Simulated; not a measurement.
## How much do the gradients of LiH₂ClO depend on the method?

Cell: an entry of the Crystallography Open Database (COD) whose atoms were relaxed with PBE, the cell held.

```cif
data_LiH2ClO
_symmetry_space_group_name_H-M 'Cmcm'
_symmetry_Int_Tables_number 63
_cell_length_a 7.6259
_cell_length_b 7.7107
_cell_length_c 7.6592
_cell_angle_alpha 90.000
_cell_angle_beta 90.000
_cell_angle_gamma 90.000
loop_
_atom_site_label
_atom_site_type_symbol
_atom_site_symmetry_multiplicity
_atom_site_Wyckoff_symbol
_atom_site_fract_x
_atom_site_fract_y
_atom_site_fract_z
Li1 Li 4 b 0.5000 0.0000 0.0000
Li3 Li 4 c 0.5000 0.3201 0.2500
H H 16 h 0.6006 0.6847 0.0714
Cl Cl 8 g 0.2601 0.0304 0.2500
O O 8 f 0.5000 0.7346 0.0072
```

One atom of each set is listed; the run and its k-mesh use a cell of 20 atoms with edges of 5.42, 5.42, 7.66 Å.

First run. The numbers come from a DFT calculation (PBE, plane waves and PAW, scalar-relativistic, 420 eV cutoff, Γ-centred 4×4×3 k-points, Fermi–Dirac smearing 0.02 eV).

| site | V_zz (10²¹ V/m²) | η |
| --- | --- | --- |
| Li1 | -0.21 | 0.14 |
| Li3 | -0.23 | 0.12 |
| H | 3.40 | 0.13 |
| Cl | -1.10 | 0.80 |
| O | -13.40 | 0.74 |

Second run. The same atoms and settings, except that the functional is r2SCAN and the cutoff is 500 eV.

Q: What does the second run give?

A: 

```csv
site,V_zz,η,change of V_zz
Li1,-0.21,0.11,0.00
Li3,-0.23,0.10,0.00
H,3.31,0.13,-0.09
Cl,-0.96,0.78,+0.14
O,-13.82,0.75,-0.42
```

The largest change of V_zz is on O, from -13.40 to -13.82. In per cent, |V_zz| changes by -3 on H, -13 on Cl, +3 on O (all sites that start above 0.5).

With these PAW files V_zz is typically within 2 to 3 % of all-electron values, but misses above 10 % occur on Li. The lattice is static: at room temperature water may turn and average the couplings of its hydrogen. The entry's hydrogen positions were far off; the other atoms hardly move on relaxation.
For the second run: The largest force is 0.5 eV/Å, so the atoms aren't at the calculated equilibrium and relaxing them would move these values.

Cost: of two timed runs behind this (inputs of 20 atoms), the shorter took 38 s of wall time and the longer 74 s, on one thread of Intel Xeon Platinum 8375C (Ice Lake). Launch command: `dft run input.yaml --threads 1 --pin off --max-ram 2560MiB --backend cpu --events-out ev --progress --plain --runs-dir out`. The hosts were shared, and the program was a development build.
